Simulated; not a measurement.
# K₂Ge₂Pb₂O₇: which input changes reach the field gradients?

Cell: a computed structure from the Materials Project (it need not be an observed phase).

Space group P-3 (No. 147); a = 5.8856, c = 8.1086 Å, γ = 120.00°.

```csv
site,Wyckoff,site symmetry,x,y,z
K,2d,3..,0.6667,0.3333,0.9204
Ge,2c,3..,0.0000,0.0000,0.2774
Pb,2d,3..,0.3333,0.6667,0.6182
O7,6g,1,0.8201,0.1484,0.2090
O10,1b,-3..,0.0000,0.0000,0.5000
```

One atom of each set is listed.

Reference run. Computed with an electronic-structure code: DFT, PBE, plane waves and PAW, scalar-relativistic, 420 eV cutoff, Γ-centred 5×5×3 k-points, Fermi–Dirac smearing 0.02 eV.

It gives V_zz (10²¹ V/m²) Pb -32.5 (η 0.00), O10 13.63 (η 0.00), Ge 9.10 (η 0.00), among others. Each of these runs changes the input as listed (caps on SCF iterations aside):

A. kpoints.mp_grid.grid: [5, 5, 3] → [1, 1, 1]
B. scf.n_extra_bands: not typed → 16; hamiltonian.dispersion: not typed → d3bjatm

**Question.** Which of these changes matter for the gradients?

**Answer.** 

```
run   Pb V_zz (η)  O10 V_zz (η)   Ge V_zz (η)  largest change of a gradient tensor, all atoms                                          note
  A   3.12 (0.00)  12.97 (0.00)  11.63 (0.00)                                              36  converged; mesh coarser than the reference's
  B  -32.5 (0.00)  13.63 (0.00)   9.10 (0.00)                                            0.00                                     converged
```

Run A moves them most, on Pb (V_zz from -32.5 to 3.12); against its own size the tensor moves most on K among sites above 0.3 (by 1.92, V_zz from 0.43 to 2.35). Run A holds the Γ point alone as its k-mesh, so its numbers aren't properties of the crystal.

On the reference run: Spin–orbit coupling is left out, which by the program's warning shifts gradients at and beside heavy atoms such as Pb by some per cent, and by up to a factor of two.

Cost: 3 timed runs behind this (inputs of 13 atoms) needed 9.8 to 43 s of wall time each, on one thread of Arm Neoverse N1. Launch command: `dft run input.yaml --threads 1 --pin off --max-ram 2560MiB --backend cpu --events-out ev --progress --plain --runs-dir out`. The hosts were shared, and the program was a development build.
